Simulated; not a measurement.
# SnS: normal modes

The task, for SnS: relax the cell and get the zone-centre phonons.

The COD cell was measured well above room temperature, so it is larger than a cold one.

Method: DFT PBEsol, scalar-relativistic, plane waves, PAW.

**1. The structure to begin with**

Symmetry: Cmcm, No. 63, orthorhombic system. Conventional cell: a = 4.148 Å, b = 11.480 Å, c = 4.177 Å, α = 90.00°, β = 90.00°, γ = 90.00°. Sn (site symmetry m2m) has 5 S at 2.63 to 2.96 Å as nearest neighbours. S (site symmetry m2m) has 5 Sn at 2.63 to 2.96 Å as nearest neighbours.

Coordinates:

```
Sn S
1.0
     2.07400   -5.74000    0.00000
     2.07400    5.74000    0.00000
     0.00000    0.00000    4.17700
Sn S
2 2
Direct
  0.88000 0.12000 0.25000
  0.12000 0.88000 0.75000
  0.65100 0.34900 0.25000
  0.34900 0.65100 0.75000
```

Source of the structure: the Crystallography Open Database.

**2. A first look at the start**

input.yaml

```yaml
crystal:
  lattice:
    - [2.074, -5.74, 0.0]
    - [2.074, 5.74, 0.0]
    - [0.0, 0.0, 4.177]
  atoms:
    - { symbol: Sn, position: [0.88, 0.12, 0.25] }
    - { symbol: Sn, position: [0.12, 0.88, 0.75] }
    - { symbol: S, position: [0.651, 0.349, 0.25] }
    - { symbol: S, position: [0.349, 0.651, 0.75] }
basis:
  ecutwfc: 420
kpoints:
  mp_grid: { grid: [6, 6, 4] }
hamiltonian:
  xc: pbesol
scf:
  occupations: { method: gaussian, width: 0.1 }
output:
  forces: true
  stress: true
  eigenvalues: true
```

Run with:

```console
$ dft run input.yaml --threads 2 --pin off --max-ram 5120MiB --backend cpu --events-out ev --progress --plain --runs-dir out
```

Log, shortened:

```text
Warning: RAYON_NUM_THREADS=2 ignored (pool sized by the plan → 2); use --threads N
[...]
Pseudopotentials: kind: paw
Pseudopotential: Sn, paw, valence charge 14, recommended cutoff 420 eV (normal), Sn.paw
Pseudopotential: S, paw, valence charge 6, recommended cutoff 420 eV (normal), S.paw
Functional definition: PBEsol
[...]
Crystal: 4 atoms, lattice volume = 99.452 Å³
Basis set: ecut = 420 eV, 1941 PW (Γ), exchange–correlation on 90×90×60 points (8 copies of the dense FFT grid, shifted against one another)
Bands: 24, of which v1, the nominal top of the filled ones, is band 20 counted from 1 (19 counted from 0)
Symmetry: 8 space group operations
Space group: Cmcm (ITA 63), of the structure as read, at distance tolerance 4.6e-5 Å
[...]
SCF converged after 6 iterations
Free energy (F): -13671.130107 eV
[...]
E sigma→0 (E₀):  -13671.130107 eV
Fermi energy:    7.902325 eV
[...]
--- Forces (eV/Å), atoms counted from 1 ---
  atom   1  Sn     0.00000000     0.52188476     0.00000000
  atom   2  Sn     0.00000000    -0.52188476     0.00000000
  atom   3  S      0.00000000    -0.08519410     0.00000000
  atom   4  S      0.00000000     0.08519410     0.00000000
[...]
--- Stress (GPa, compression-positive) ---
       -4.872797       0.000000       0.000000
        0.000000      -3.157493       0.000000
        0.000000       0.000000      -4.806518
  P = ⅓ Tr σ = -4.2789 GPa (-42.789 kbar)
--- Band table (eV; the first three rows and the last of 39) ---
[... band rows left out ...]
[...]
```

Wall time 3.2 s (2 threads of Arm Neoverse V1, shared host); peak memory 0.41 GiB.

The probe gives pressure -4.3 GPa, largest force 0.52 eV/Å, gap on this mesh 0.77 eV. By this gap the next run takes a mesh of 8×8×8 and a smearing of 0.02 eV.

(Part 1 of 4 ends here.)
